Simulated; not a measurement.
**SiS2: one candidate structure**

Aim: relax SiS2 from this start, structure listed in a database for this formula (Ibam, No. 72), and see where it ends.

Method: DFT r2SCAN, scalar-relativistic, plane waves, PAW.

## 1. The structure to begin with

Symmetry: Ibam, No. 72, orthorhombic system. The conventional cell has a = 5.749 Å, b = 9.821 Å, c = 5.549 Å, α = 90.00°, β = 90.00°, γ = 90.00°. Si (site symmetry 222) has 4 S at 2.13 Å as nearest neighbours. S (site symmetry m) is surrounded by 2 Si at 2.13 Å.

Coordinates:

```
Si S
1.0
    -2.87469    4.91045    2.77435
     2.87469   -4.91045    2.77435
     2.87469    4.91045   -2.77435
Si S
2 4
Cartesian
  0.0000 0.0000 4.1615
  0.0000 0.0000 1.3872
  1.7166 3.7785 2.7744
  1.1581 1.1319 0.0000
  1.7166 6.0424 0.0000
  1.1581 -1.1319 2.7744
```

## 2. A first look at the start

input.yaml

```yaml
crystal:
  lattice:
    - [-2.8746902717, 4.9104522643, 2.7743526901]
    - [2.8746902717, -4.9104522643, 2.7743526901]
    - [2.8746902717, 4.9104522643, -2.7743526901]
  atoms:
    - { symbol: Si, position: [0.75, 0.75, 0.0] }
    - { symbol: Si, position: [0.25, 0.25, 0.0] }
    - { symbol: S, position: [0.88474514, 0.79856471, 0.68330985] }
    - { symbol: S, position: [0.11525487, 0.20143529, 0.31669015] }
    - { symbol: S, position: [0.61525487, 0.29856471, 0.91381958] }
    - { symbol: S, position: [0.38474513, 0.70143529, 0.08618042] }
basis:
  ecutwfc: 500
kpoints:
  mp_grid: { grid: [4, 4, 4] }
hamiltonian:
  xc: r2scan
scf:
  occupations: { method: gaussian, width: 0.1 }
  lower_state_search: "off"
output:
  forces: true
  stress: true
  eigenvalues: true
```

The run is started by

```
$ dft run input.yaml --threads 1 --pin off --max-ram 2560MiB --backend cpu --events-out ev --progress --plain --runs-dir out
```

Log:

```text
[... 36 lines left out ...]
SCF 1 converged in 7 iterations: F = -4905.951656 eV  dr2 = 3.36e-9
SCF converged after 7 iterations
Free energy (F): -4905.951656 eV
Harris-Foulkes:  -4905.951656 eV  (|F-HF|=3.07e-9)
Internal energy: -4905.951656 eV  (E = F + TS)
E sigma→0 (E₀):  -4905.951656 eV
Fermi energy:    3.789619 eV
--- Per-component energies (eV) ---
  E_band       = -114.749450
  E_kinetic    = 512.758185
  E_local      = -920.842450  (includes V_loc(G=0)·N_el)
  E_nonlocal   = 160.737169
  E_hartree    = 307.736711
  E_xc         = -470.863284
  E_vxc        = -480.776392  (∫ρ·V_xc dr)
  E_paw        = -3476.894616  (= ΣΔE_a)
  E_vpaw       = -25.407016  (= ΣTr[D̂ρ^β])
  E_aug_tail   = 0.000012  (compensation charges beyond the density's cutoff)
  E_vtau       = 23.307202  (kinetic-family band-sum trace: ∫τ·v_τ [+ j·A + Jᵃ·Aᵃ] dr)
  E_ewald      = -1017.991450
  E_core_change = -0.591933  (= ΣΔE_core)
  E_smearing   = -0.000000  (= −TS)
  E_closure    = -0.000000  (closes the sum)
  Σ components = -4905.951656   (vs F -4905.951656, Δ=0.00e0)
--- Forces (eV/Å), atoms counted from 1 ---
  atom   1  Si     0.00000000     0.00000000     0.00000000
  atom   2  Si     0.00000000     0.00000000     0.00000000
  atom   3  S     -0.03533779    -0.03521978     0.00000000
  atom   4  S      0.03533779     0.03521978     0.00000000
  atom   5  S     -0.03533779     0.03521978     0.00000000
  atom   6  S      0.03533779    -0.03521978     0.00000000
  max |Σ_I F_I| component: 6.94e-18 eV/Å
--- Stress (GPa, compression-positive) ---
        0.278526       0.000000       0.000000
        0.000000       0.275876       0.000000
        0.000000       0.000000       0.069158
  P = ⅓ Tr σ = 0.2079 GPa (2.079 kbar)
--- Band table (eV; the first three rows and the last of 18) ---
  k-point 0: bands = ["-13.1507", "-11.0003", "-10.3801", "-10.2666", "-5.6780", "-3.8921", "-2.7912", "-1.9190", "-1.7993", "-0.7188", "-0.6987", "0.1736", "0.3832", "1.2016", "1.2876", "1.6894", "6.1876", "6.6331", "6.6627", "8.0330", "8.6452"]
  k-point 1: bands = ["-13.1031", "-11.0021", "-10.4463", "-10.3210", "-5.6900", "-3.7143", "-2.7865", "-1.8861", "-1.7458", "-0.7806", "-0.5432", "0.2841", "0.4155", "0.5828", "1.1875", "1.9097", "6.6721", "6.6917", "7.1924", "7.5641", "8.1856"]
  k-point 2: bands = ["-13.0525", "-11.0013", "-10.5354", "-10.3571", "-5.7015", "-3.5374", "-2.7217", "-1.9324", "-1.5926", "-0.8665", "-0.3337", "0.0101", "0.1644", "0.6991", "1.0288", "2.0791", "6.5741", "7.2068", "7.4337", "7.4452", "8.0115"]
  k-point 17: bands = ["-13.0268", "-11.0194", "-10.5473", "-10.4127", "-5.7930", "-3.4219", "-2.4375", "-1.6258", "-1.5140", "-0.2784", "-0.1569", "-0.1188", "0.1033", "0.1117", "0.6587", "1.9147", "5.5103", "6.5986", "6.8805", "7.5891", "7.6359"]
```

It took 14 s on 1 thread of Arm Neoverse V1, shared host; peak memory 0.88 GiB.

Read-out: pressure 0.2 GPa, largest force 0.05 eV/Å, gap on this mesh 3.38 eV. The gap decides the next run's mesh: 6×6×6 points and a smearing of 0.02 eV.

## 3. Full relaxation

Edit input.yaml of step 2 so:

```diff
@@ -15,3 +15,3 @@
 kpoints:
-  mp_grid: { grid: [4, 4, 4] }
+  mp_grid: { grid: [6, 6, 6] }
 hamiltonian:
@@ -19,4 +19,3 @@
 scf:
-  occupations: { method: gaussian, width: 0.1 }
-  lower_state_search: "off"
+  occupations: { method: gaussian, width: 0.02 }
 output:
@@ -25 +24,6 @@
   eigenvalues: true
+relax:
+  adjacent_minimum: "off"
+  f_tol: 0.01
+  max_steps: 80
+  cell: { stress_tol: 0.05 }
```

The run is started by

```
$ dft run input.yaml --threads 1 --pin off --max-ram 2560MiB --backend cpu --events-out ev --progress --plain --runs-dir out
```

Log:

```text
Warning: RAYON_NUM_THREADS=1 ignored (pool sized by the plan → 1); use --threads N
Engine: dft, aarch64-unknown-linux-gnu
Pseudopotentials: kind: paw
Pseudopotential: Si, paw, valence charge 4, recommended cutoff 500 eV (meta_gga), Si.paw
Pseudopotential: S, paw, valence charge 6, recommended cutoff 500 eV (meta_gga), S.paw
Functional definition: r2SCAN
  parameter k0 = 0.174
  parameter k1 = 0.065
  parameter a1 = 4.9479
  exchange = r2scan_x(k0 = k0, k1 = k1, a1 = a1)
  correlation = r2scan_c
Crystal: 6 atoms, lattice volume = 156.651 Å³
Basis set: ecut = 500 eV, 3997 PW (Γ), exchange–correlation on 192×192×192 points (64 copies of the dense FFT grid, shifted against one another)
Bands: 22, of which v1, the nominal top of the filled ones, is band 16 counted from 1 (15 counted from 0)
Symmetry: 8 space group operations
Space group: Ibam (ITA 72), of the structure as read, at distance tolerance 5.4e-5 Å
k-points: 46 of 216
Non-local potential: Si, projectors of the file, l = 0: 2, l = 1: 2, l = 2: 2
Non-local potential: S, projectors of the file, l = 0: 2, l = 1: 2, l = 2: 2
PAW form: soft (Blöchl's): semilocal exchange-correlation on the pseudo side does not see the compensation charge
PAW frozen core: Si, regenerated for the run's functional (the file was generated under x = pbe(κ = 0.804, μ = 0.2195149727645171), c = pbe(β = 0.06672455060314922))
PAW frozen core: S, regenerated for the run's functional (the file was generated under x = pbe(κ = 0.804, μ = 0.2195149727645171), c = pbe(β = 0.06672455060314922))
PAW one-centre angular grid: Si, 302 points (default); XC on 160 Gauss nodes
PAW one-centre angular grid: S, 302 points (default); XC on 160 Gauss nodes
Initial density: superposition of atomic densities (neutral atoms: chi_scale 0, normalization atom), corrected by the library's trained network
Initial wavefunctions: pseudopotential atomic-orbital guess
Functional: x = r2scan, c = r2scan; τ floored in thin density (d = 2e-4 eV/Å³)
SCF iter   1: F=—  HF=-4905.898569 eV  |F-HF|=—  |Δ(HF+E_count)|=         —  Δρ=4.45e-3  dr2=4.82e-2  dr2_τ=1.03e-1  ethr=1.77e-3  ⟨swp⟩=8.0  Hψ=6587  notcnv=0  defer=1
preconditioner: auto → Resta (q_TF=auto, 2.094 Å⁻¹)  ε∞=3.4  [insulator: Δε(μ)=3.372 eV  Ē_g=10.915 eV  σ=0.020 eV  W_gap=1.00  n_scr=22 (ndim 8)  ℏωp=16.8 eV  f_vac=0.047  D(μ)=0.00/eV (n_scr^D=0)  ε∞_Penn≈3.4]
SCF iter   2: F=—  HF=-4905.955702 eV  |F-HF|=—  |Δ(HF+E_count)|=   5.71e-2  Δρ=2.77e-3  dr2=1.20e-2  dr2_τ=1.69e-4  ethr=1.51e-4  ⟨swp⟩=3.0  Hψ=2308  notcnv=0  defer=75
SCF iter   3: F=—  HF=-4905.951860 eV  |F-HF|=—  |Δ(HF+E_count)|=   3.84e-3  Δρ=4.00e-4  dr2=4.60e-4  dr2_τ=5.44e-5  ethr=3.75e-5  ⟨swp⟩=3.7  Hψ=1938  notcnv=0  defer=75
SCF iter   4: F=—  HF=-4905.951818 eV  |F-HF|=—  |Δ(HF+E_count)|=   4.21e-5  Δρ=1.37e-4  dr2=2.65e-5  dr2_τ=5.81e-7  ethr=1.44e-6  ⟨swp⟩=2.2  Hψ=1565  notcnv=0  defer=75
SCF iter   5: F=—  HF=-4905.951845 eV  |F-HF|=—  |Δ(HF+E_count)|=   2.74e-5  Δρ=3.73e-5  dr2=3.84e-6  dr2_τ=2.82e-7  ethr=8.30e-8  ⟨swp⟩=2.5  Hψ=1625  notcnv=0  defer=75
SCF iter   6: F=—  HF=-4905.951846 eV  |F-HF|=—  |Δ(HF+E_count)|=   1.23e-6  Δρ=1.10e-5  dr2=2.52e-7  dr2_τ=4.04e-9  ethr=1.20e-8  ⟨swp⟩=2.2  Hψ=1531  notcnv=0  defer=75
SCF iter   7: F=-4905.951846 eV  HF=-4905.951846 eV  |F-HF|=3.33e-9  |Δ(HF+E_count)|=   1.95e-7  Δρ=1.24e-6  dr2=3.02e-9  dr2_τ=8.40e-11  ethr=3.13e-10  ⟨swp⟩=11.2  Hψ=5271  notcnv=0
SCF 1 converged in 7 iterations: F = -4905.951846 eV  dr2 = 3.02e-9
relax step   1: F+E_penalty+E_count = -4905.95184641 eV  Δ(F+E_penalty+E_count) = +0.000e0 eV  max|allowed force component| = 3.514e-2 eV/Å  Δτ_max = 0.0000 Å  P = +0.207 GPa  Ω = 156.651 Å³  (7 SCF iters, dr2 threshold 1.00e-7 eV, accepted)
Crystal: 6 atoms, lattice volume = 157.598 Å³
Basis set: ecut = 500 eV, 4021 PW (Γ), exchange–correlation on 192×192×192 points (64 copies of the dense FFT grid, shifted against one another)
Initial density: handed on by an earlier stage of this run
Initial wavefunctions: those handed on with the density
iter 1 solved again at ethr=6.97e-7 eV; its pass at ethr=3.10e-3 eV (dr2=2.23e-4 eV) is discarded
SCF iter   1: F=—  HF=-4905.951864 eV  |F-HF|=—  |Δ(HF+E_count)|=         —  Δρ=3.49e-4  dr2=1.82e-4  dr2_τ=2.05e-4  ethr=6.97e-7  ⟨swp⟩=3.2  Hψ=7039  notcnv=0
preconditioner: auto → Resta (q_TF=auto, 2.092 Å⁻¹)  ε∞=3.4  [insulator: Δε(μ)=3.366 eV  Ē_g=10.915 eV  σ=0.020 eV  W_gap=1.00  n_scr=22 (ndim 8)  ℏωp=16.7 eV  f_vac=0.041  D(μ)=0.00/eV (n_scr^D=0)  ε∞_Penn≈3.4]
SCF iter   2: F=—  HF=-4905.952588 eV  |F-HF|=—  |Δ(HF+E_count)|=   7.24e-4  Δρ=2.01e-4  dr2=4.87e-5  dr2_τ=5.39e-7  ethr=5.70e-7  ⟨swp⟩=2.0  Hψ=2020  notcnv=0
SCF iter   3: F=—  HF=-4905.952602 eV  |F-HF|=—  |Δ(HF+E_count)|=   1.46e-5  Δρ=4.17e-5  dr2=3.64e-6  dr2_τ=1.81e-7  ethr=1.52e-7  ⟨swp⟩=3.0  Hψ=1748  notcnv=0
SCF iter   4: F=—  HF=-4905.952605 eV  |F-HF|=—  |Δ(HF+E_count)|=   2.20e-6  Δρ=1.13e-5  dr2=2.01e-7  dr2_τ=1.09e-8  ethr=1.14e-8  ⟨swp⟩=2.1  Hψ=1532  notcnv=0
SCF iter   5: F=-4905.952605 eV  HF=-4905.952605 eV  |F-HF|=1.83e-8  |Δ(HF+E_count)|=   4.31e-7  Δρ=2.93e-6  dr2=1.33e-8  dr2_τ=8.80e-10  ethr=5.98e-10  ⟨swp⟩=7.1  Hψ=4777  notcnv=0
SCF 2 converged in 5 iterations: F = -4905.952605 eV  dr2 = 1.33e-8
relax step   2: F+E_penalty+E_count = -4905.95260506 eV  Δ(F+E_penalty+E_count) = -7.586e-4 eV  max|allowed force component| = 4.350e-3 eV/Å  Δτ_max = 0.0025 Å  P = +0.066 GPa  Ω = 157.598 Å³  energy of the carried Pulay correction = -7.557e-5 eV  (5 SCF iters, dr2 threshold 1.91e-7 eV, accepted)
Crystal: 6 atoms, lattice volume = 158.824 Å³
Basis set: ecut = 500 eV, 4051 PW (Γ), exchange–correlation on 192×192×192 points (64 copies of the dense FFT grid, shifted against one another)
iter 1 solved again at ethr=1.08e-6 eV; its pass at ethr=3.10e-3 eV (dr2=3.45e-4 eV) is discarded
SCF iter   1: F=—  HF=-4905.951404 eV  |F-HF|=—  |Δ(HF+E_count)|=         —  Δρ=4.34e-4  dr2=2.72e-4  dr2_τ=5.80e-4  ethr=1.08e-6  ⟨swp⟩=2.7  Hψ=6931  notcnv=0
preconditioner: auto → Resta (q_TF=auto, 2.089 Å⁻¹)  ε∞=3.3  [insulator: Δε(μ)=3.373 eV  Ē_g=10.908 eV  σ=0.020 eV  W_gap=1.00  n_scr=22 (ndim 8)  ℏωp=16.7 eV  f_vac=0.047  D(μ)=0.00/eV (n_scr^D=0)  ε∞_Penn≈3.3]
SCF iter   2: F=—  HF=-4905.952793 eV  |F-HF|=—  |Δ(HF+E_count)|=   1.39e-3  Δρ=2.37e-4  dr2=6.72e-5  dr2_τ=9.39e-7  ethr=8.50e-7  ⟨swp⟩=2.0  Hψ=2024  notcnv=0
SCF iter   3: F=—  HF=-4905.952807 eV  |F-HF|=—  |Δ(HF+E_count)|=   1.35e-5  Δρ=4.09e-5  dr2=4.49e-6  dr2_τ=1.50e-7  ethr=2.10e-7  ⟨swp⟩=2.8  Hψ=1705  notcnv=0
SCF iter   4: F=—  HF=-4905.952826 eV  |F-HF|=—  |Δ(HF+E_count)|=   1.91e-5  Δρ=1.29e-5  dr2=3.74e-7  dr2_τ=1.60e-8  ethr=1.40e-8  ⟨swp⟩=2.0  Hψ=1537  notcnv=0
SCF iter   5: F=-4905.952826 eV  HF=-4905.952826 eV  |F-HF|=2.67e-8  |Δ(HF+E_count)|=   4.80e-7  Δρ=3.38e-6  dr2=1.96e-8  dr2_τ=1.90e-9  ethr=7.27e-11  ⟨swp⟩=5.2  Hψ=5303  notcnv=0
SCF 3 converged in 5 iterations: F = -4905.952826 eV  dr2 = 1.96e-8
relax step   3: F+E_penalty+E_count = -4905.95282629 eV  Δ(F+E_penalty+E_count) = -2.212e-4 eV  max|allowed force component| = 6.431e-3 eV/Å  Δτ_max = 0.0060 Å  P = -0.002 GPa  Ω = 158.824 Å³  energy of the carried Pulay correction = -1.724e-4 eV  (5 SCF iters, dr2 threshold 2.33e-8 eV, accepted)
Initial wavefunctions: pseudopotential atomic-orbital guess (no wavefunctions were taken with the density)
iter 1 solved again at ethr=8.93e-7 eV; its pass at ethr=3.10e-3 eV (dr2=2.86e-4 eV) is discarded
SCF iter   1: F=—  HF=-4905.953027 eV  |F-HF|=—  |Δ(HF+E_count)|=         —  Δρ=1.01e-5  dr2=4.96e-8  dr2_τ=5.03e-8  ethr=8.93e-7  ⟨swp⟩=2.9  Hψ=9394  notcnv=0
eigensolver tolerance schedule: the retry pair's looser diagonalisation over-reported the residual by 5758.81 of it (diagonalisation noise at an unbounded share of the residual, at the tolerance the schedule requests for it); recorded, not acted on — ethr = c·dr2/N_el stays at c = 1.0e-1
preconditioner: auto → Resta (q_TF=auto, 2.089 Å⁻¹)  ε∞=3.3  [insulator: Δε(μ)=3.376 eV  Ē_g=10.913 eV  σ=0.020 eV  W_gap=1.00  n_scr=22 (ndim 8)  ℏωp=16.7 eV  f_vac=0.045  D(μ)=0.00/eV (n_scr^D=0)  ε∞_Penn≈3.3]
SCF iter   2: F=—  HF=-4905.953010 eV  |F-HF|=—  |Δ(HF+E_count)|=   1.71e-5  Δρ=5.52e-6  dr2=1.65e-8  dr2_τ=9.98e-9  ethr=1.55e-10  ⟨swp⟩=3.5  Hψ=2405  notcnv=0
SCF iter   3: F=—  HF=-4905.953010 eV  |F-HF|=—  |Δ(HF+E_count)|=   4.54e-8  Δρ=2.77e-6  dr2=3.94e-9  dr2_τ=1.98e-9  ethr=5.15e-11  ⟨swp⟩=2.2  Hψ=1534  notcnv=0
SCF iter   4: F=—  HF=-4905.953010 eV  |F-HF|=—  |Δ(HF+E_count)|=   1.76e-8  Δρ=5.06e-7  dr2=5.90e-10  dr2_τ=4.14e-11  ethr=1.23e-11  ⟨swp⟩=2.0  Hψ=1693  notcnv=0
SCF iter   5: F=-4905.953010 eV  HF=-4905.953010 eV  |F-HF|=2.91e-11  |Δ(HF+E_count)|=  4.85e-10  Δρ=1.16e-7  dr2=4.89e-11  dr2_τ=9.94e-13  ethr=1.00e-12  ⟨swp⟩=4.3  Hψ=4507  notcnv=0
SCF 4 converged in 5 iterations: F = -4905.953010 eV  dr2 = 4.89e-11
relax step   4: F+E_penalty+E_count = -4905.95300986 eV  Δ(F+E_penalty+E_count) = -1.836e-4 eV  max|allowed force component| = 6.430e-3 eV/Å  Δτ_max = 0.0000 Å  P = -0.002 GPa  Ω = 158.824 Å³  stress off target by 1.10e-2 GPa  SCF on the basis re-selected at this cell (its energy is not comparable with the rows above)  (5 SCF iters)
basis re-selected at this cell: Δ(F+E_penalty+E_count) = -1.836e-4 eV, ΔP = +0.000 GPa vs the last step (what re-selecting the basis moved, of the pressure what is left beyond the Pulay correction that the steps carried, after the strain that the cell walked since its last selection, with what the two solves' SCF thresholds leave and, on support functions, any second-order correction that the steps lacked; it is no measure of the basis error at this ecutwfc). This SCF's stress stands 1.10e-2 GPa from its target on what of the cell is left free (relax.cell.stress_tol is 5.00e-2 GPa) and its largest allowed force component is 6.43e-3 eV/Å (relax.f_tol is 1.00e-2 eV/Å): within both
SCF converged after 5 iterations
Free energy (F): -4905.953010 eV
Harris-Foulkes:  -4905.953010 eV  (|F-HF|=2.91e-11)
Internal energy: -4905.953010 eV  (E = F + TS)
E sigma→0 (E₀):  -4905.953010 eV
Fermi energy:    3.658637 eV
--- Per-component energies (eV) ---
  E_band       = -118.324291
  E_kinetic    = 512.423959
  E_local      = -937.540984  (includes V_loc(G=0)·N_el)
  E_nonlocal   = 160.682465
  E_hartree    = 314.387637
  E_xc         = -470.713425
  E_vxc        = -480.618971  (∫ρ·V_xc dr)
  E_paw        = -3476.874728  (= ΣΔE_a)
  E_vpaw       = -25.390413  (= ΣTr[D̂ρ^β])
  E_aug_tail   = 0.000012  (compensation charges beyond the density's cutoff)
  E_vtau       = 23.344313  (kinetic-family band-sum trace: ∫τ·v_τ [+ j·A + Jᵃ·Aᵃ] dr)
  E_ewald      = -1007.726011
  E_core_change = -0.591933  (= ΣΔE_core)
  E_smearing   = -0.000000  (= −TS)
  E_closure    = -0.000000  (closes the sum)
  Σ components = -4905.953010   (vs F -4905.953010, Δ=0.00e0)
--- Forces (eV/Å), atoms counted from 1 ---
  atom   1  Si     0.00000000     0.00000000     0.00000000
  atom   2  Si     0.00000000     0.00000000     0.00000000
  atom   3  S      0.00642984     0.00202547     0.00000000
  atom   4  S     -0.00642984    -0.00202547     0.00000000
  atom   5  S      0.00642984    -0.00202547     0.00000000
  atom   6  S     -0.00642984     0.00202547     0.00000000
  max |Σ_I F_I| component: 1.73e-18 eV/Å
--- Stress (GPa, compression-positive) ---
       -0.011041       0.000000       0.000000
        0.000000       0.005175       0.000000
        0.000000       0.000000      -0.000350
  P = ⅓ Tr σ = -0.0021 GPa (-0.021 kbar)
--- Band table (eV; the first three rows and the last of 46) ---
  k-point 0: bands = ["-13.2491", "-11.1060", "-10.4963", "-10.3908", "-5.7790", "-4.0054", "-2.9064", "-2.0120", "-1.9023", "-0.8234", "-0.7967", "0.0667", "0.2736", "1.0553", "1.1421", "1.5934", "6.0947", "6.5099", "6.5367", "7.8740", "8.4722", "8.8528"]
  k-point 1: bands = ["-13.2273", "-11.1068", "-10.5243", "-10.4190", "-5.7846", "-3.9201", "-2.9066", "-1.9765", "-1.8986", "-0.8421", "-0.7437", "0.1895", "0.2279", "0.7569", "1.0837", "1.7015", "6.3167", "6.5387", "6.8274", "7.6318", "8.2412", "8.6168"]
  k-point 2: bands = ["-13.1818", "-11.1070", "-10.5991", "-10.4592", "-5.7956", "-3.7457", "-2.8791", "-2.0027", "-1.7817", "-0.9142", "-0.5472", "0.1244", "0.1471", "0.4342", "0.9885", "1.8831", "6.4992", "6.8996", "7.2067", "7.2691", "7.8938", "8.6026"]
  k-point 45: bands = ["-13.1340", "-11.1210", "-10.6533", "-10.5297", "-5.8858", "-3.5496", "-2.5636", "-1.7379", "-1.6318", "-0.4151", "-0.2975", "-0.2121", "-0.0006", "0.0128", "0.5424", "1.8043", "5.4089", "6.4958", "6.7736", "7.4424", "7.5246", "8.5325"]
--- Relaxed structure (3 steps of the walk, 3 accepted, 1 SCFs on fresh bases) ---
  F+E_penalty+E_count = -4905.95300986 eV   max|allowed force component| = 6.430e-3 eV/Å   (the final SCF, on the basis selected at the relaxed cell)
  cell:  # Å, volume = 158.8236 Å³
    - [-2.8953643646824774, 4.946624323381676, 2.7723178577815943]
    - [2.8953643646824774, -4.946624323381676, 2.7723178577815943]
    - [2.8953643646824774, 4.946624323381676, -2.7723178577815943]
  atoms:
    - { symbol: Si, position: [0.7499999999999999, 0.7499999999999999, -1.0581580980546153e-20] }
    - { symbol: Si, position: [0.25, 0.25, -1.0581580980546147e-20] }
    - { symbol: S, position: [0.8852984381432802, 0.7997015942957656, 0.685000032439046] }
    - { symbol: S, position: [0.11470156185671959, 0.20029840570423432, 0.31499996756095394] }
    - { symbol: S, position: [0.6147015618567194, 0.29970159429576565, 0.9144031561524852] }
    - { symbol: S, position: [0.38529843814328046, 0.7002984057042345, 0.08559684384751473] }
```

It took 98 s on 1 thread of Arm Neoverse V1, shared host; peak memory 0.96 GiB.

The steps of the relaxation:

| step | E - E(step 1) (eV/cell) | largest force component (eV/Å) | pressure (GPa) | volume (Å³) |
| --- | --- | --- | --- | --- |
| 1 | 0.0000 | 0.0351 | 0.21 | 156.65 |
| 2 | -0.0008 | 0.0043 | 0.07 | 157.60 |
| 3 | -0.0010 | 0.0064 | 0.00 | 158.82 |
| 4 | -0.0012 | 0.0064 | 0.00 | 158.82 |

Step 1 is the start. Step 4 repeats the geometry before it on a plane-wave basis chosen anew for that cell, so its energy need not be comparable with the rows above.

Lengths and angles in the start's conventional setting:

|  | before | after | change |
| --- | --- | --- | --- |
| a (Å) | 5.749 | 5.791 | +0.7 % |
| b (Å) | 9.821 | 9.893 | +0.7 % |
| c (Å) | 5.549 | 5.545 | -0.1 % |
| volume (Å³/atom) | 26.11 | 26.47 | +1.4 % |
| shortest distance (Å) | 2.132 | 2.134 | +0.1 % |
| space group (0.01 Å) | Ibam | Ibam | same |

The run keeps the 8 symmetry operations of the start, so it could not have lowered the symmetry.

## 4. Results

Formation energies count from the elements, computed with the same settings in runs not shown here.

```
                          quantity                                                                      value
               cell (conventional)  a = 5.791 Å, b = 9.893 Å, c = 5.545 Å, α = 90.00°, β = 90.00°, γ = 90.00°
                       space group                                                              Ibam (No. 72)
                            volume                                                              26.47 Å³/atom
                   gap on the mesh                                                                    3.38 eV
formation energy from the elements                                                             -0.759 eV/atom
```

The space group stayed Ibam, and from the first guess the volume went from 26.11 to 26.47 Å³/atom. With -0.76 eV/atom it lies under the elements, which doesn't yet make it stable against other compounds of them.

These are semilocal Kohn-Sham gaps, which aren't the measured quantity. Such gaps usually fall short of the measured ones.
